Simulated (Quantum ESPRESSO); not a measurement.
Crystal: BaC2.

```
Ba C
1.0
    -2.20352    2.20352    3.63449
     2.20352   -2.20352    3.63449
     2.20352    2.20352   -3.63449
Ba C
1 2
Cartesian
  0.0000 0.0000 0.0000
  0.0000 0.0000 3.0020
  0.0000 0.0000 4.2670
```

The cell comes from a database or a generator and needn't be the stable form of this composition.

Base run:

| Quantity | Value |
| --- | --- |
| Program | Quantum ESPRESSO 7.5 |
| Functional | BLYP |
| Potentials or basis | GBRV 1.5 PBE |
| Cutoff | 612 eV |
| Density cutoff | 4898 eV |
| k mesh | 6 × 6 × 6, shifted |
| Occupations | fermi-dirac, width 0.05 eV |
| Spin | no spin polarisation |

Its results: pressure 1.2 GPa; largest force 0.335 eV/Å; electronic dielectric tensor (diagonal) 3.24, 3.24, 3.74.

Q: After a change of settings the same cell gave: pressure -1.8 GPa; largest force 0.259 eV/Å; electronic dielectric tensor (diagonal) 3.35, 3.35, 3.86. Which change was it?
A. functional from BLYP to WC
B. functional from BLYP to LDA; potentials or basis from GBRV 1.5 PBE to GBRV 1.5 LDA
C. functional from BLYP to AM05

A: A.

WC binds more tightly than BLYP, so the same cell stands under less pressure.

Caveats: the potentials were made for another functional, which shifts forces and pressure.

Runs at the PBE level aren't shown here.

Time and hardware: 5 timed runs behind this (inputs of 3 atoms) took 4.7 to 5.7 min of wall time each (median 5.3 min), on one thread of AMD EPYC 7R43 (Zen 3). The hosts were shared with other jobs.
